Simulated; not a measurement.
**LaGaO3: the band gap up the ladder of functionals**

An exercise on one series of results from a longer session: the logs are not shown, and one member is left open.

The runs shown are made with an electronic-structure code. PAW datasets, plane waves. Spin-unpolarised throughout; all numbers are computed.

### The system as given

The cell was relaxed beforehand with r2SCAN.

It is orthorhombic, Pnma (No. 62); conventional cell a = 5.501 Å, b = 7.782 Å, c = 5.522 Å, 11.82 Å³ an atom. La has 6 O at 2.41–2.62 Å; Ga has 6 O at 1.98 Å; O has 2 Ga at 1.98 Å and 2 La at 2.47–2.62 Å; O has 2 Ga at 1.98 Å and 2 La at 2.41–2.62 Å.

Coordinates:

```xyz
20
Lattice="5.5010 0.0000 0.0000 0.0000 7.7822 0.0000 0.0000 0.0000 5.5223" Properties=species:S:1:pos:R:3 pbc="T T T"
La    2.6387    5.8367    2.7317
La    0.1118    1.9456    5.4928
La    5.3892    5.8367    0.0295
La    2.8623    1.9456    2.7907
Ga    2.7505    3.8911    0.0000
Ga    0.0000    3.8911    2.7612
Ga    0.0000    0.0000    2.7612
Ga    2.7505    0.0000    0.0000
O     1.5062    3.6024    4.0133
O     1.2443    4.1798    1.2521
O     4.2567    0.2887    4.2702
O     3.9947    7.4935    1.5090
O     3.9947    4.1798    1.5090
O     4.2567    3.6024    4.2702
O     1.2443    7.4935    1.2521
O     1.5062    0.2887    4.0133
O     2.7031    1.9456    0.3828
O     0.0474    5.8367    3.1440
O     5.4536    1.9456    2.3784
O     2.7979    5.8367    5.1395
```

Set-up of the first run:

Contents of input.yaml:

```yaml
crystal:
  lattice:
    - [5.5009766747, 0.0, 0.0]
    - [0.0, 7.7822022234, 0.0]
    - [0.0, 0.0, 5.5223434316]
  atoms:
    - { symbol: La, position: [0.4796806809, 0.75, 0.4946581057] }
    - { symbol: La, position: [0.0203193191, 0.25, 0.9946581057] }
    - { symbol: La, position: [0.9796806809, 0.75, 0.0053418943] }
    - { symbol: La, position: [0.5203193191, 0.25, 0.5053418943] }
    - { symbol: Ga, position: [0.5, 0.5, 0.0] }
    - { symbol: Ga, position: [0.0, 0.5, 0.5] }
    - { symbol: Ga, position: [0.0, 0.0, 0.5] }
    - { symbol: Ga, position: [0.5, 0.0, 0.0] }
    - { symbol: O, position: [0.2738127905, 0.4629006021, 0.7267410331] }
    - { symbol: O, position: [0.2261872095, 0.5370993979, 0.2267410331] }
    - { symbol: O, position: [0.7738127905, 0.0370993979, 0.7732589669] }
    - { symbol: O, position: [0.7261872095, 0.9629006021, 0.2732589669] }
    - { symbol: O, position: [0.7261872095, 0.5370993979, 0.2732589669] }
    - { symbol: O, position: [0.7738127905, 0.4629006021, 0.7732589669] }
    - { symbol: O, position: [0.2261872095, 0.9629006021, 0.2267410331] }
    - { symbol: O, position: [0.2738127905, 0.0370993979, 0.7267410331] }
    - { symbol: O, position: [0.4913791745, 0.25, 0.0693201597] }
    - { symbol: O, position: [0.0086208255, 0.75, 0.5693201597] }
    - { symbol: O, position: [0.9913791745, 0.25, 0.4306798403] }
    - { symbol: O, position: [0.5086208255, 0.75, 0.9306798403] }
kpoints:
  mp_grid: { grid: [6, 4, 6] }
  band_path:
    path:
      - [[0.0, 0.0, 0.0], [0.5, -6.846275561566e-34, 1.247502068836e-18], [0.5, 0.5, 1.247502068836e-18], [1.477188642836e-50, 0.5, -4.411487674787e-35], [0.0, 0.0, 0.0], [-7.972541220209e-36, 7.09949862914e-51, 0.5], [0.5, -6.846275561566e-34, 0.5], [0.5, 0.5, 0.5], [-7.972541220209e-36, 0.5, 0.5], [-7.972541220209e-36, 7.09949862914e-51, 0.5]]
      - [[0.5, -6.846275561566e-34, 1.247502068836e-18], [0.5, -6.846275561566e-34, 0.5]]
      - [[1.477188642836e-50, 0.5, -4.411487674787e-35], [-7.972541220209e-36, 0.5, 0.5]]
      - [[0.5, 0.5, 1.247502068836e-18], [0.5, 0.5, 0.5]]
    npoints: 10
hamiltonian:
  xc: pbe
scf:
  occupations: { method: fermi_dirac, width: 0.02 }
  n_extra_bands: 9
output:
  forces: true
  stress: true
  eigenvalues: true
```

Among the steps run: PBE band path; r2SCAN at the same geometry; HSE06; PBE+SOC; PBE0 at the same geometry.

One of the session's tables, all rows but one given; the rest of the session is left out.

```
  level  gap (eV)
    PBE      3.67
 r2SCAN         ?
  HSE06      5.42
PBE+SOC      3.67
   PBE0      6.16
```

**Question.** Estimate the row for r2SCAN.

**Answer.** gap (eV): 4.39. In the column «gap (eV)» it lies between PBE+SOC (3.67) and HSE06 (5.42).

Meshes: PBE 6×4×6, r2SCAN 6×4×6, HSE06 4×2×4, PBE+SOC 6×4×6, PBE0 4×2×4

In words: The gap runs from 3.67 eV (PBE+SOC) to 6.16 eV (PBE0). PBE reaches 68 % of the HSE06 value, and r2SCAN 81 %. PBE0 lies 0.74 eV above HSE06, which differs from it by screening the long-range exchange.

Caveats from the session: Warnings in the runs' records: stress scf threshold loose, stress exchange threshold loose.

Cost: 5 timed runs behind this (inputs of 20 atoms) took 18 s to 3.4 min of wall time each (median 29 s), on one NVIDIA H100 GPU, with 2 threads of AMD EPYC 7R13 (Zen 3). Of these: PBE band structure, 18 s; r2SCAN single point, 21 s; HSE06 single point, 3.1 min; PBE0 single point, 3.4 min. The times give a sense of scale, and aren't a controlled comparison. The hosts were shared with other jobs. The program was a development build.
